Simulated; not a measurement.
# OsO2 (P4_2/mnm): how the settings move a calculation

How sensitive is a calculation of OsO2 (P4_2/mnm) to its settings? A reference run comes first, then three runs with altered input.

Computed with an electronic-structure code (reference: DFT PBE+U, scalar-relativistic, plane waves, PAW, unless a step's input says otherwise).

3 further runs of the same task are left out: 1 that didn't finish, 2 set aside as unsound or not needed. Runs told in other sessions of the task aren't counted.

**1. Starting point**

The structure is tetragonal, space group P4_2/mnm (No. 136). The conventional cell has a = 4.500 Å, b = 4.500 Å, c = 3.184 Å, α = 90.00°, β = 90.00°, γ = 90.00°. Around Os (site symmetry mmm) lie 6 O at 1.96 to 2.01 Å. Around O (site symmetry m2m) lie 3 Os at 1.96 to 2.01 Å.

As a file:

```cif
data_structure
_symmetry_space_group_name_H-M 'P4_2/mnm'
_symmetry_Int_Tables_number 136
_cell_length_a 4.5003
_cell_length_b 4.5003
_cell_length_c 3.1839
_cell_angle_alpha 90.000
_cell_angle_beta 90.000
_cell_angle_gamma 90.000
_cell_volume 64.48
loop_
_atom_site_label
_atom_site_type_symbol
_atom_site_symmetry_multiplicity
_atom_site_Wyckoff_symbol
_atom_site_fract_x
_atom_site_fract_y
_atom_site_fract_z
_atom_site_occupancy
Os1 Os 2 a 0.00000 0.00000 0.00000 1
O1 O 4 f 0.30810 0.30810 0.00000 1
```

**2. The reference run**

Input file input.yaml:

```yaml
crystal:
  lattice:
    - [4.5003006557, 0.0, 0.0]
    - [0.0, 4.5003006557, 0.0]
    - [0.0, 0.0, 3.1839004638]
  atoms:
    - { symbol: Os, position: [0.0, 0.0, 0.0], spin: 0.69 }
    - { symbol: Os, position: [0.5, 0.5, 0.5], spin: -0.69 }
    - { symbol: O, position: [0.3081, 0.3081, 0.0] }
    - { symbol: O, position: [0.1919, 0.8081, 0.5] }
    - { symbol: O, position: [0.6919, 0.6919, 0.0] }
    - { symbol: O, position: [0.8081, 0.1919, 0.5] }
basis:
  ecutwfc: 420
  ecutrho_ratio: 4
kpoints:
  mp_grid: { grid: [6, 6, 8] }
hamiltonian:
  xc: pbe
  hubbard: { sites: [{ species: Os, l: d, u_eff: 2.0 }] }
scf:
  occupations: { method: gaussian, width: 0.05 }
  lower_state_search: "off"
output:
  forces: true
  stress: true
  eigenvalues: true
  populations: true
magnetization:
  spin_polarized: true
relax:
  f_tol: 0.015
  max_steps: 40
  cell: { stress_tol: 0.15, fix: [volume] }
checkpoint:
  read: start.run
  write: ck
  compress: false
  write_wavefunctions: false
  write_every: 100000
```

The run is started by

```
$ dft run input.yaml --threads 4 --pin off --max-ram 8192MiB --backend cpu --events-out ev --progress --plain --runs-dir out
```

The main lines of its log:

```text
[...]
Basis set: ecut = 420 eV, 1243 PW (Γ), exchange–correlation on 64×64×48 points (8 copies of the dense FFT grid, shifted against one another)
[...]
Magnetic group: BNS 136.498 (UNI 1158), of the structure as read, at distance tolerance 4.0e-5 Å
k-points: 65 of 288
[...]
SCF iter   1: F=—  HF=-25030.601870 eV  |F-HF|=—  |Δ(HF+E_count)|=         —  Δρ=1.17e-6 (↑1.17e-6 ↓8.83e-7)  dr2=3.77e-9  dr2_m=1.10e-10  M=-0.000 μB ∫|m|=2.237 μB  β_m=0.30  ethr=7.29e-8  ⟨swp⟩=3.1  Hψ=29272  notcnv=0
[...]
preconditioner: auto → Resta (q_TF=auto, 2.665 Å⁻¹)  ε∞=7.3  [insulator: Δε(μ)=0.067 eV  Ē_g=11.673 eV  σ=0.050 eV  W_gap=0.65  n_scr=18 (ndim 8)  ℏωp=29.2 eV  f_vac=0.021  D(μ)=0.44/eV (n_scr^D=0)  ε∞_Penn≈7.3]
[...]
SCF iter   2: F=-25030.601870 eV  HF=-25030.601870 eV  |F-HF|=1.06e-10  |Δ(HF+E_count)|=   3.96e-8  Δρ=4.72e-7 (↑4.72e-7 ↓4.44e-7)  dr2=3.18e-10  dr2_m=5.63e-11  M=-0.000 μB ∫|m|=2.237 μB  ethr=6.72e-12  ⟨swp⟩=6.2  Hψ=15824  notcnv=0
[...]
relax step   1: F+E_penalty+E_count = -25030.60186955 eV  Δ(F+E_penalty+E_count) = +0.000e0 eV  max|allowed force component| = 3.044e-1 eV/Å  Δτ_max = 0.0000 Å  P = +7.084 GPa  Ω = 64.483 Å³  fix = [volume]  reactions: volume +7.084 GPa  (2 SCF iters, dr2 thre
[...]
relax step   2: F+E_penalty+E_count = -25030.61268808 eV  Δ(F+E_penalty+E_count) = -1.082e-2 eV  max|allowed force component| = 8.819e-2 eV/Å  Δτ_max = 0.0095 Å  P = +6.939 GPa  Ω = 64.483 Å³  fix = [volume]  reactions: volume +6.939 GPa  (7 SCF iters, dr2 thr
[...]
relax step   3: F+E_penalty+E_count = -25030.61372353 eV  Δ(F+E_penalty+E_count) = -1.035e-3 eV  max|allowed force component| = 8.350e-4 eV/Å  Δτ_max = 0.0031 Å  P = +6.827 GPa  Ω = 64.483 Å³  fix = [volume]  reactions: volume +6.827 GPa  (6 SCF iters, dr2 thr
[...]
SCF iter   5: F=—  HF=-25030.613697 eV  |F-HF|=—  |Δ(HF+E_count)|=   1.88e-9  Δρ=6.58e-7 (↑6.58e-7 ↓5.90e-7)  dr2=9.25e-10  dr2_m=3.85e-12  M=-0.000 μB ∫|m|=2.210 μB  β_m=0.70  ethr=1.00e-12  ⟨swp⟩=4.3  Hψ=15101  notcnv=0
SCF iter   6: F=-25030.613697 eV  HF=-25030.613697 eV  |F-HF|=7.28e-12  |Δ(HF+E_count)|=  1.06e-10  Δρ=1.09e-7 (↑1.09e-7 ↓1.01e-7)  dr2=1.12e-11  dr2_m=1.21e-12  M=-0.000 μB ∫|m|=2.210 μB  ethr=1.00e-12  ⟨swp⟩=2.0  Hψ=14970  notcnv=0
[...]
relax step   4: F+E_penalty+E_count = -25030.61369677 eV  Δ(F+E_penalty+E_count) = +2.675e-5 eV  max|allowed force component| = 7.443e-4 eV/Å  Δτ_max = 0.0000 Å  P = +6.827 GPa  Ω = 64.483 Å³  fix = [volume]  reactions: volume +6.827 GPa  stress off target by 
[...]
SCF converged after 6 iterations
Magnetization: -0.0000 μB (28.0000 up, 28.0000 down)
[...]
Free energy (F): -25030.613697 eV
[...]
E sigma→0 (E₀):  -25030.613577 eV
[...]
Fermi energy:    14.140497 eV
[...]
  P = ⅓ Tr σ = 6.8273 GPa (68.273 kbar)
[...]
--- Relaxed structure (3 steps of the walk, 3 accepted, 1 SCFs on fresh bases) ---
[...]
```

Wall time 20 s (4 threads of Arm Neoverse V1, shared host); peak memory 0.64 GiB.

**3. A further run, with the input changed**

Input file input.yaml:

```yaml
crystal:
  lattice:
    - [4.497184997616, 2.35152353763e-06, 0.0]
    - [2.35152353763e-06, 4.497184997616, 0.0]
    - [0.0, 0.0, 3.188313616251]
  atoms:
    - { symbol: Os, position: [3.212236264296e-20, -8.030590660739e-20, 0.0], spin: 2.0 }
    - { symbol: Os, position: [0.5, 0.5, 0.5], spin: -2.0 }
    - { symbol: O, position: [0.3061209588216, 0.3061209588216, 0.0] }
    - { symbol: O, position: [0.1938784541387, 0.8061215458613, 0.5] }
    - { symbol: O, position: [0.6938790411784, 0.6938790411784, 0.0] }
    - { symbol: O, position: [0.8061215458613, 0.1938784541387, 0.5] }
basis:
  ecutwfc: 420
  ecutrho_ratio: 4
kpoints:
  mp_grid: { grid: [6, 6, 8] }
hamiltonian:
  xc: pbe
  hubbard: { sites: [{ species: Os, l: d, u_eff: 2.0 }] }
scf:
  occupations: { method: gaussian, width: 0.05 }
  convergence: { dr2_threshold: 0.0001 }
  eigensolver: { kind: davidson }
output:
  forces: true
  stress: true
magnetization:
  spin_polarized: true
```

The run is started by

```
$ dft run input.yaml --threads 4 --pin off --max-ram 8192MiB --backend cpu --events-out ev --progress --plain --runs-dir out
```

Log (excerpt; [...] marks lines left out):

```text
Warning: scf.convergence.dr2_threshold = 1e-4 eV is looser than this run's default, which is 1e-7 eV or tighter. The error in the forces grows as the threshold's square root, so leave the key out unless less accurate forces are enough
Warning: output.stress: scf.convergence.dr2_threshold = 1e-4 eV is looser than the 6e-10 eV advised for a printed stress (1e-10 eV for each atom of the cell: 6). What an SCF threshold leaves in a stress goes as its square root, and in the free energy as the threshold itself, and one [...]
Warning: RAYON_NUM_THREADS=4 ignored (pool sized by the plan → 4); use --threads N
Os: projections on atomic orbitals take those of the free atom [Kr 4d10 4f14] 5s2 5p6 5d6 6s2, of charge +0.00 (hamiltonian.pseudopotentials.projection_atoms); the dataset's partial waves leave at most 7.8e-5 of an orbital's norm unspanned inside its sphere
O: projections on atomic orbitals take those of the free atom [He] 2s2 2p4, of charge +0.00 (hamiltonian.pseudopotentials.projection_atoms); the dataset's partial waves leave at most 1.9e-8 of an orbital's norm unspanned inside its sphere
[...]
Pseudopotentials: kind: paw
Pseudopotential: Os, paw, valence charge 16, recommended cutoff 420 eV (normal), Os.paw
Pseudopotential: O, paw, valence charge 6, recommended cutoff 420 eV (normal), O.paw
Functional definition: PBE
[...]
davidson cushion auto → off  (block headroom 8 ≥ Hubbard manifold empty extent 4; pin scf.eigensolver.cushion to override)
Crystal: 6 atoms, lattice volume = 64.483 Å³
Basis set: ecut = 420 eV, 1243 PW (Γ), exchange–correlation on 64×64×48 points (8 copies of the dense FFT grid, shifted against one another)
[...]
spin=Collinear: Kerker preconditioning applied to the charge; magnetization (m = ρ↑ − ρ↓) channel mixes plain (no charge-response kernel on spin).
[...]
spin-set hold released at iteration 7 (site moments contracting): the magnetisation degrees of freedom join the quasi-Newton model from the next iteration; the mixer history was flushed
[...]
SCF iter  12: F=-25030.613693 eV  HF=-25030.613693 eV  |F-HF|=1.98e-7  |Δ(HF+E_count)|=   1.78e-5  Δρ=6.79e-5 (↑6.79e-5 ↓6.78e-5)  dr2=2.94e-6  dr2_m=1.94e-6  M=-0.000 μB ∫|m|=2.206 μB  ethr=5.70e-9  ⟨swp⟩=3.0  Hψ=11825  notcnv=0  defer=2
[...]
SCF converged after 12 iterations
Magnetization: -0.0000 μB (28.0000 up, 28.0000 down)
Absolute magnetization: 2.2132 μB (∫|ρ↑−ρ↓|, with the PAW one-centre terms)
Spin contamination: 0.9983 ħ² per cell (⟨S²⟩ above its minimum at these occupations)
Per-site moments (μB) at R_I (Å): [(0.6137265370957756, 0.8031062319415876), (-0.6137280252748791, 0.8031069321660024), (0.004849890417963323, 0.8031062319415878), (-0.004849787095510734, 0.8031069321660024), (0.004849890417963219, 0.8031062319415876), (-0.004849787095510833, 0.8031069321660024)]
Free energy (F): -25030.613693 eV
[...]
E sigma→0 (E₀):  -25030.613572 eV
Entropy (-TS):   -0.000242 eV (-0.040 meV/atom)
Fermi energy:    14.141026 eV
[...]
--- Forces (eV/Å), atoms counted from 1 ---
  atom   1  Os     0.00000000     0.00000000    -0.00000000
  atom   2  Os     0.00000000    -0.00000000    -0.00000000
  atom   3  O      0.00042935     0.00042935    -0.00000000
  atom   4  O     -0.00035284     0.00035284     0.00000000
  atom   5  O     -0.00042935    -0.00042935     0.00000000
  atom   6  O      0.00035284    -0.00035284    -0.00000000
[...]
--- Stress (GPa, compression-positive) ---
        6.867330      -0.000163       0.000000
       -0.000163       6.867330       0.000000
        0.000000       0.000000       6.694177
  P = ⅓ Tr σ = 6.8096 GPa (68.096 kbar)
Occupation matrices written to <dir>
```

It took 7.9 s on 4 threads of Arm Neoverse V1, shared host; peak memory 0.56 GiB.

**4. A look at that input**

The program finished normally, with warnings (filled band counts differ across k points, force scf threshold loose, stress scf threshold loose). Its log warns: «scf.convergence.dr2_threshold = 1e-4 eV is looser than this run's default, which is 1e-7 eV or tighter. The error in the forces grows as the threshold's square root ...»

In the input, scf.convergence.dr2_threshold is 0.0001. The threshold is looser than the default, so the loop may stop short of self-consistency.

The way back: delete scf.convergence.dr2_threshold (the default then holds).

Changing the convergence setting, solver and search for lower states leaves the energy as it was (0.0 meV/atom).

**5. Changing settings: ecutwfc 700 eV, mp_grid.shift [0.5, 0.5, 0.5], occupations.method cold, occupations.width 0.15, lower_state_search left out**

Input file input.yaml:

```yaml
crystal:
  lattice:
    - [4.497184997616, 2.35152353763e-06, 0.0]
    - [2.35152353763e-06, 4.497184997616, 0.0]
    - [0.0, 0.0, 3.188313616251]
  atoms:
    - { symbol: Os, position: [3.212236264296e-20, -8.030590660739e-20, 0.0], spin: 2.0 }
    - { symbol: Os, position: [0.5, 0.5, 0.5], spin: -2.0 }
    - { symbol: O, position: [0.3061209588216, 0.3061209588216, 0.0] }
    - { symbol: O, position: [0.1938784541387, 0.8061215458613, 0.5] }
    - { symbol: O, position: [0.6938790411784, 0.6938790411784, 0.0] }
    - { symbol: O, position: [0.8061215458613, 0.1938784541387, 0.5] }
basis:
  ecutwfc: "700 eV"
  ecutrho_ratio: 4
kpoints:
  mp_grid: { grid: [6, 6, 8], shift: [0.5, 0.5, 0.5] }
hamiltonian:
  xc: pbe
  hubbard: { sites: [{ species: Os, l: d, u_eff: 2.0 }] }
scf:
  occupations: { method: cold, width: 0.15 }
output:
  forces: true
  stress: true
magnetization:
  spin_polarized: true
```

The run is started by

```
$ dft run input.yaml --threads 4 --pin off --max-ram 8192MiB --backend cpu --events-out ev --progress --plain --runs-dir out
```

Log (excerpt; [...] marks lines left out):

```text
Warning: RAYON_NUM_THREADS=4 ignored (pool sized by the plan → 4); use --threads N
Os: projections on atomic orbitals take those of the free atom [Kr 4d10 4f14] 5s2 5p6 5d6 6s2, of charge +0.00 (hamiltonian.pseudopotentials.projection_atoms); the dataset's partial waves leave at most 7.8e-5 of an orbital's norm unspanned inside its sphere
O: projections on atomic orbitals take those of the free atom [He] 2s2 2p4, of charge +0.00 (hamiltonian.pseudopotentials.projection_atoms); the dataset's partial waves leave at most 1.9e-8 of an orbital's norm unspanned inside its sphere
[...]
Pseudopotentials: kind: paw
Pseudopotential: Os, paw, valence charge 16, recommended cutoff 420 eV (normal), Os.paw
Pseudopotential: O, paw, valence charge 6, recommended cutoff 420 eV (normal), O.paw
Functional definition: PBE
[...]
Crystal: 6 atoms, lattice volume = 64.483 Å³
[...]
Free energy (F): -25030.641456 eV
[...]
E sigma→0 (E₀):  -25030.644067 eV
Entropy (-TS):   0.007830 eV (1.305 meV/atom)
Fermi energy:    14.100763 eV
Step filling:    the computed levels leave a gap of 0.0742 eV = 0.5 smearing widths at the electron count; against every level under it full and every level over it empty, smearing changes F+E_penalty+E_count by +3.287 meV and its σ→0 estimate by +0.677 meV
[...]
--- Forces (eV/Å), atoms counted from 1 ---
  atom   1  Os     0.00000000     0.00000000    -0.00000000
  atom   2  Os     0.00000000     0.00000000    -0.00000000
  atom   3  O      0.00470789     0.00470789    -0.00000000
  atom   4  O     -0.00464472     0.00464472     0.00000000
  atom   5  O     -0.00470789    -0.00470789     0.00000000
  atom   6  O      0.00464472    -0.00464472    -0.00000000
[...]
--- Stress (GPa, compression-positive) ---
        6.782070      -0.000143       0.000000
       -0.000143       6.782070       0.000000
        0.000000       0.000000       6.831884
  P = ⅓ Tr σ = 6.7987 GPa (67.987 kbar)
Occupation matrices written to <dir>
```

Wall time 16 s (4 threads of Arm Neoverse V1, shared host); peak memory 0.78 GiB.

Changing the cutoff, k-point mesh, smearing and search for lower states moves the energy by -5.1 meV/atom (σ→0 values).

**6. Variant: ecutrho_ratio 8, lower_state_search left out**

Input file input.yaml:

```yaml
crystal:
  lattice:
    - [4.497184997616, 2.35152353763e-06, 0.0]
    - [2.35152353763e-06, 4.497184997616, 0.0]
    - [0.0, 0.0, 3.188313616251]
  atoms:
    - { symbol: Os, position: [3.212236264296e-20, -8.030590660739e-20, 0.0], spin: 2.0 }
    - { symbol: Os, position: [0.5, 0.5, 0.5], spin: -2.0 }
    - { symbol: O, position: [0.3061209588216, 0.3061209588216, 0.0] }
    - { symbol: O, position: [0.1938784541387, 0.8061215458613, 0.5] }
    - { symbol: O, position: [0.6938790411784, 0.6938790411784, 0.0] }
    - { symbol: O, position: [0.8061215458613, 0.1938784541387, 0.5] }
basis:
  ecutwfc: 420
  ecutrho_ratio: 8
kpoints:
  mp_grid: { grid: [6, 6, 8] }
hamiltonian:
  xc: pbe
  hubbard: { sites: [{ species: Os, l: d, u_eff: 2.0 }] }
scf:
  occupations: { method: gaussian, width: 0.05 }
output:
  forces: true
  stress: true
magnetization:
  spin_polarized: true
```

The run is started by

```
$ dft run input.yaml --threads 4 --pin off --max-ram 8192MiB --backend cpu --events-out ev --progress --plain --runs-dir out
```

Log (excerpt; [...] marks lines left out):

```text
Warning: RAYON_NUM_THREADS=4 ignored (pool sized by the plan → 4); use --threads N
Os: projections on atomic orbitals take those of the free atom [Kr 4d10 4f14] 5s2 5p6 5d6 6s2, of charge +0.00 (hamiltonian.pseudopotentials.projection_atoms); the dataset's partial waves leave at most 7.8e-5 of an orbital's norm unspanned inside its sphere
O: projections on atomic orbitals take those of the free atom [He] 2s2 2p4, of charge +0.00 (hamiltonian.pseudopotentials.projection_atoms); the dataset's partial waves leave at most 1.9e-8 of an orbital's norm unspanned inside its sphere
[...]
Pseudopotentials: kind: paw
Pseudopotential: Os, paw, valence charge 16, recommended cutoff 420 eV (normal), Os.paw
Pseudopotential: O, paw, valence charge 6, recommended cutoff 420 eV (normal), O.paw
Functional definition: PBE
[...]
Crystal: 6 atoms, lattice volume = 64.483 Å³
[...]
Per-site moments (μB) at R_I (Å): [(0.6149271098368285, 0.8031062319415876), (-0.6149285630106004, 0.8031069321660024), (0.004887681952548634, 0.8031062319415878), (-0.004887617134950204, 0.8031069321660024), (0.004887681952548557, 0.8031062319415876), (-0.0048876171349503325, 0.8031069321660024)]
Free energy (F): -25030.613712 eV
[...]
E sigma→0 (E₀):  -25030.613592 eV
Entropy (-TS):   -0.000240 eV (-0.040 meV/atom)
Fermi energy:    14.140569 eV
[...]
--- Forces (eV/Å), atoms counted from 1 ---
  atom   1  Os     0.00000000    -0.00000000    -0.00000000
  atom   2  Os    -0.00000000    -0.00000000    -0.00000000
  atom   3  O      0.00072237     0.00072237    -0.00000000
  atom   4  O     -0.00064664     0.00064664     0.00000000
  atom   5  O     -0.00072237    -0.00072237     0.00000000
  atom   6  O      0.00064664    -0.00064664    -0.00000000
[...]
--- Stress (GPa, compression-positive) ---
        6.885198      -0.000156       0.000000
       -0.000156       6.885198       0.000000
        0.000000       0.000000       6.710160
  P = ⅓ Tr σ = 6.8269 GPa (68.269 kbar)
Occupation matrices written to <dir>
```

It took 8 s on 4 threads of Arm Neoverse V1, shared host; peak memory 0.68 GiB.

Changing the numerical grids and search for lower states leaves the energy as it was (0.0 meV/atom).

**7. All runs together**

```csv
run,ending,energy change,pressure (GPa),gap (eV),abs. moment (μB),force (eV/Å),cycles,time
reference,converged,0,6.8,0.00,2.22,0.00,-,20 s
"1: dr2_threshold 0.0001, eigensolver.kind davidson, lower_state_search left out",converged,0.0 meV/atom,6.8,0.00,2.21,0.00,12,7.9 s
"2: ecutwfc 700 eV, mp_grid.shift [0.5, 0.5, 0.5], occupations.method cold, occupations.width 0.15, lower_state_search left out",converged,-5.1 meV/atom (σ→0),6.8,0.00,2.20,0.01,18,16 s
"3: ecutrho_ratio 8, lower_state_search left out",converged,0.0 meV/atom,6.8,0.00,2.22,0.00,14,8 s
```

Times don't compare one to one where runs were asked for different outputs or read a saved state (see the inputs); cycles may leave out searches for a lower state.

**Reading.** Of the variants the dearest is «ecutwfc 700 eV, mp_grid.shift [0.5, 0.5, 0.5], occupations.method cold, occupations.width 0.15, lower_state_search left out» (16 s), the cheapest «dr2_threshold 0.0001, eigensolver.kind davidson, lower_state_search left out» (7.9 s), on a shared host.
